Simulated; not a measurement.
## From the elastic tensor of YOF to moduli and sound speeds

All numbers below come from DFT LDA, scalar-relativistic, plane waves, PAW. Settings: 420 eV plane-wave cutoff, Γ-centred 6×6×6 mesh, fixed occupations. No spin polarisation.

The structure is trigonal, space group R-3m (No. 166). Conventional cell: a = 3.738 Å, b = 3.738 Å, c = 18.574 Å, α = 90.00°, β = 90.00°, γ = 120.00°. Y (site symmetry 3m) is surrounded by 4 O at 2.23 to 2.24 Å and 4 F at 2.37 to 2.39 Å. O (site symmetry 3m) has 4 Y at 2.23 to 2.24 Å as nearest neighbours. F (site symmetry 3m) has 4 Y at 2.37 to 2.39 Å and 3 F at 2.54 Å and 3 O at 2.67 Å as nearest neighbours.

Relaxed-ion constants (GPa, on the Cartesian axes of the calculation):
C11 = 261.6, C12 = 116.9, C13 = 112.2, C14 = 24.3, C22 = 261.6, C23 = 112.2, C24 = -24.3, C33 = 236.5, C44 = 86.4, C55 = 86.4, C56 = 24.3, C66 = 72.4 GPa; the others vanish.

Density 5.494 g/cm³; 6 atoms in 74.90 Å³.

The values that follow are for a polycrystal of randomly turned grains, by Hill's mean where one number stands.

With S = C⁻¹: B_V = (C11+C22+C33+2(C12+C13+C23))/9, G_V = (C11+C22+C33−C12−C13−C23+3(C44+C55+C66))/15, 1/B_R = S11+S22+S33+2(S12+S13+S23), 15/G_R = 4(S11+S22+S33−S12−S13−S23)+3(S44+S55+S66); Hill is their mean. Then v_l = √((B+4G/3)/ρ), v_t = √(G/ρ), v_m = [(2/v_t³+1/v_l³)/3]^(−1/3) and Θ = (ħ/k_B)·v_m·(6π²n/V)^(1/3) for n atoms in the volume V; E = 9BG/(3B+G), ν = (3B−2G)/(2(3B+G)) and A^U = 5G_V/G_R + B_V/B_R − 6.

| Quantity | Value |
| --- | --- |
| Bulk modulus, Voigt / Reuss / Hill | 160.3 / 159.8 / 160.0 GPa |
| Shear modulus, Voigt / Reuss / Hill | 77.0 / 70.4 / 73.7 GPa |
| Young's modulus | 192 GPa |
| Poisson ratio | 0.300 |
| Pugh ratio B/G | 2.17 |
| Universal anisotropy index | 0.47 |
| Longitudinal and transverse sound speeds | 6857 and 3662 m/s |
| Debye temperature from the mean sound speed | 525 K |

Cost: 1 run of about 0.87 core-minutes, on AMD EPYC 9R45 (Zen 5) (shared hosts).

YOF is elastically a three-dimensional ionic framework rather than a stack of weakly bound sheets. C33 (236.5 GPa) is only modestly below C11 (261.6 GPa), and C44 exceeds C66, so shear between the layers is not soft. The slight axial compliance probably reflects the ordering of the anions along c: divalent oxide binds Y more tightly than monovalent fluoride, as the shorter Y–O distances show, and the fluoride-rich regions should yield more easily.

The anisotropy lies almost entirely in shear, since the Voigt and Reuss bulk moduli nearly coincide. Most of the gap between the two shear bounds comes from C14, which couples basal-plane strain to out-of-plane shear and creates softer combined shear modes than C44 or C66 alone suggests. LDA tends to overbind, so the absolute stiffnesses and the Debye temperature are probably somewhat high. The Pugh ratio of 2.17 does not establish ductility, because plasticity in an ionic crystal depends on the available slip systems and on dislocation mobility.
